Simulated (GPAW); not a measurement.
The system is SnS2 (Berndtite-2T).

```
Sn S
1.0
     3.63900    0.00000    0.00000
    -1.81950    3.15147    0.00000
     0.00000    0.00000    5.86800
Sn S
1 2
Direct
  0.00000 0.00000 0.00000
  0.66667 0.33333 0.75000
  0.33333 0.66667 0.25000
```

Program: GPAW 26.7.0. Alike in all runs: cell as given; smearing fermi-dirac 0.05 eV.

Q: Order these runs on this cell by their band gap on the k mesh, lowest first.
A. level HSE03; potentials or basis GPAW PAW data sets (gpaw-data 1.2.1), pw; spin off; k mesh 4 × 4 × 2; cutoff (eV) 450; maxiter 60; mesh quality coarse
B. level PBEsol0; potentials or basis GPAW PAW data sets (gpaw-data 1.2.1), pw; spin off; k mesh 4 × 4 × 2; cutoff (eV) 450; maxiter 60; mesh quality coarse
C. level PBE; potentials or basis GPAW PAW data sets (gpaw-data 1.2.1), pw; spin SOC, no magnetisation; k mesh 6 × 6 × 3; cutoff (eV) 600; maxiter 150; band path GMKGALHA,LM,KH; band points 80; spin axis theta (degrees) 54.7; spin axis phi (degrees) 45; mesh quality not flagged
D. level LDA; potentials or basis the program's PAW data sets (release 1.2.1) made for this functional, pw; spin SOC, no magnetisation; k mesh 6 × 6 × 3; cutoff (eV) 600; maxiter 150; band path GMKGALHA,LM,KH; band points 100; spin axis theta (degrees) 0; spin axis phi (degrees) 0; mesh quality not flagged

A: D (1.24 eV), C (1.43 eV), A (2.41 eV), B (3.03 eV).

Caveats: some runs use coarse meshes; exact exchange converges slowly with the k mesh, and this mesh is small (some runs); spin-orbit coupling is left out, which moves the levels of the heavy elements (some runs); spin-orbit coupling was added after a scalar SCF, so levels and gaps hold it while energy, forces, pressure and moments don't (some runs); this program's spin-orbit splittings come out too wide for heavy elements (some runs).

A k mesh can miss the band edges.

Wall time of the runs with 3 atoms in the input: PBE band structure, 60 s; LDA band structure, 75 s; PBEsol0 single point, 23 min; HSE03 single point, 29 min. They ran on one thread of AMD EPYC 9R14 (Zen 4) or Intel Xeon Platinum 8488C (Sapphire Rapids). This isn't a like-for-like benchmark. The hosts were shared, so the times are rough.
